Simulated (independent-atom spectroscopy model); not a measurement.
Data sheet for K₂PtC₂ from an independent-atom model

Density 4.157 g/cm³ (from a DFT-relaxed cell); formula mass 297 g/mol; mass fractions K 26.3 %, Pt 65.6 %, C 8.1 %.

**X-ray optical constants.** With n = 1 − δ + iβ, δ and β are computed by summing Henke factors over the formula unit; they are rough near edges. The attenuation length counts photoabsorption alone, and no critical angle is given where β exceeds 0.3 δ.

| hν (eV) | δ | β | attenuation length (μm) | critical angle (°) |
| --- | --- | --- | --- | --- |
| 91.84 | 2.978e-02 | 1.127e-02 | 0.0953 | – |
| 183.3 | 5.670e-03 | 2.482e-03 | 0.217 | – |
| 676.8 | 1.127e-03 | 5.632e-04 | 0.259 | – |
| 2880 | 7.645e-05 | 2.224e-05 | 1.54 | 0.708 |
| 4510.8 | 3.503e-05 | 6.753e-06 | 3.24 | 0.480 |
| 6930.3 | 1.513e-05 | 1.457e-06 | 9.77 | 0.315 |
| 10500 | 6.426e-06 | 3.216e-07 | 29.2 | 0.205 |
| 13000 | 4.159e-06 | 3.230e-07 | 23.5 | 0.165 |
| 17479.3 | 2.413e-06 | 1.678e-07 | 33.6 | 0.126 |
| 19800 | 1.889e-06 | 1.066e-07 | 46.8 | 0.111 |

The total electron density is 1.08 per Å³.

**Electron-excited X-ray lines.** Calculated thin-foil intensities (RBEB ionisation, xraylib yields and rates) for an ideal detector. Only a fixed set of main lines is modelled (Kα, Kβ; from Sc Lℓ, Lη, Lα, Lβ1-4,6,15, Lγ1-3; from Gd Mα and Mβ, which are rough), and Siegbahn partners within 80 eV are merged at their weighted mean. Lines under 0.5 % are left out.

Conditions: 80 keV beam, spectrum up to 20 keV.

Peaks as energy (keV) (assignment, relative intensity): 0.277 (C Kα1,2, 44.0), 2.050 (Pt Mα1,2, 81.2), 2.127 (Pt Mβ, 37.7), 3.313 (K Kα1,2, 100.0), 3.590 (K Kβ1,3, 11.6), 8.266 (Pt Lℓ, 2.1), 9.362 (Pt Lα2, 4.3), 9.443 (Pt Lα1, 37.7), 10.840 (Pt Lβ6, 0.51), 10.854 (Pt Lβ4, 1.9), 11.071 (Pt Lβ1, 14.9), 11.235 (Pt Lβ3, 2.2), 11.248 (Pt Lβ2,15, 7.7), 12.942 (Pt Lγ1, 2.9), 13.361 (Pt Lγ3, 0.61).

**Photoelectron survey.** Simulated survey. Each area is atoms × Dirac-Hartree-Slater cross section × dipole angular factor (unpolarised light) × TPP-2M mean free path, with flat transmission and tabulated elemental binding energies, so there are no chemical shifts. The TPP-2M gap parameter is set to 0, which shortens the paths if the solid is an insulator. At this photon energy non-dipole terms are ignored and TPP-2M is extrapolated. Listed are full shells bound by more than 14 eV, with kinetic energy above 150 eV and area above 1 % of the strongest (a doublet is listed only if both partners pass the cuts on binding and kinetic energy, and then whole if its stronger partner passes 1 %); Auger lines and the 2s levels of N, O and F are left out, and shallow levels are bands in real solids.

Conditions: photon energy 5414.7 eV, 45° between source and analyser.

```
binding energy (eV)  assignment  relative intensity
               34.8        K 3s                 1.3
               51.7    Pt 5p3/2                 4.3
               65.3    Pt 5p1/2                 2.5
               71.2    Pt 4f7/2                 4.5
               74.5    Pt 4f5/2                 3.6
              101.7       Pt 5s                 2.3
              284.2        C 1s                 1.7
              294.6     K 2p3/2                 4.0
              297.3     K 2p1/2                 2.1
              314.6    Pt 4d5/2                25.6
              331.6    Pt 4d3/2                18.7
              378.6        K 2s                 9.9
              519.4    Pt 4p3/2                24.5
              609.1    Pt 4p1/2                13.0
              725.4       Pt 4s                10.0
             2122.0    Pt 3d5/2               100.0
             2202.0    Pt 3d3/2                72.0
             2645.0    Pt 3p3/2                66.4
             3027.0    Pt 3p1/2                29.8
             3296.0       Pt 3s                17.8
             3608.4        K 1s                65.8
```

**X-ray fluorescence.** Calculated with the Sherman equation for a thick sample under monochromatic light: primary fluorescence only, ideal detector. Only a fixed set of main lines is modelled (Kα, Kβ; from Sc Lℓ, Lη, Lα, Lβ1-4,6,15, Lγ1-3; from Gd Mα and Mβ, which are rough), and Siegbahn partners within 80 eV are merged at their weighted mean. Lines under 1 keV or 0.3 % are left out.

Conditions: 17.479 keV photons, incidence 45°, take-off 45° from the surface.

```csv
energy (keV),assignment,relative intensity,depth (μm)
2.050,"Pt Mα1,2",3.2,1.8
2.127,Pt Mβ,1.6,1.8
3.313,"K Kα1,2",1.0,1.4
8.266,Pt Lℓ,4.4,7.4
9.362,Pt Lα2,11.2,9.1
9.443,Pt Lα1,100.0,9.2
9.975,Pt Lη,1.9,10
10.840,Pt Lβ6,1.6,11
10.854,Pt Lβ4,7.3,11
11.071,Pt Lβ1,80.0,12
11.235,Pt Lβ3,9.0,12
11.248,"Pt Lβ2,15",26.3,12
12.942,Pt Lγ1,12.9,9.5
13.273,Pt Lγ2,1.6,9.9
13.361,Pt Lγ3,1.7,8.4
```

The depth is the 1/e sampling depth of each line in this geometry.
